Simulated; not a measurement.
An input (plane waves, PAW) for SnPt3 that has something wrong with it:

```yaml
crystal:
  lattice:
    - [4.0253696878, 0.0, 0.0]
    - [0.0, 4.0253696878, 0.0]
    - [0.0, 0.0, 4.0253696878]
  atoms:
    - { symbol: Sn, position: [0.0, 0.0, 0.0] }
    - { symbol: Pt, position: [0.0, 0.5, 0.5] }
    - { symbol: Pt, position: [0.5, 0.0, 0.5] }
    - { symbol: Pt, position: [0.5, 0.5, 0.0] }
basis:
  ecutwfc: 500
  ecutrho_ratio: 4
kpoints:
  mp_grid: { grid: [8, 8, 8] }
hamiltonian:
  xc: r2scan
scf:
  occupations: { method: gaussian, width: 0.05 }
  NELM: 60
  max_iter: 75
output:
  forces: true
  stress: true
```

Launched as:
```sh
dft run input.yaml --threads 4 --pin off --max-ram 7168MiB --backend cpu --events-out ev --progress --plain --runs-dir out
```

Q: What is wrong with it?

A: A keyword of another program. Against the sound input: scf.NELM: 60 (the cap on iterations is only a precaution).

What the program printed:

```
Error: YAML parse error: error: line 20 column 3: unknown field `NELM`, expected one of max_iter, algorithm, n_extra_bands, self_checks, convergence, lower_state_search, omitted_lower_state_checks, lower_solution_reach, mixing, occupations, eigensolver, initial_density, exx
  --> <input>:20:3
   |
```

The input was refused before any iteration. Cost: 0.02 s on 4 threads of AMD EPYC 9R45 96-Core Processor (Zen 5) (shared host), peak memory 0.027 GiB. The run before the change (r²SCAN, 500 eV, 8×8×8 mesh) gave:

| run | P (GPa) | gap on the mesh (eV) | cell moment (μB) | largest force component (eV/Å) |
| --- | --- | --- | --- | --- |
| sound | 0.0 | metal | – | 0.000 |

The chain of runs began from a cell as deposited in COD, expanded in volume.
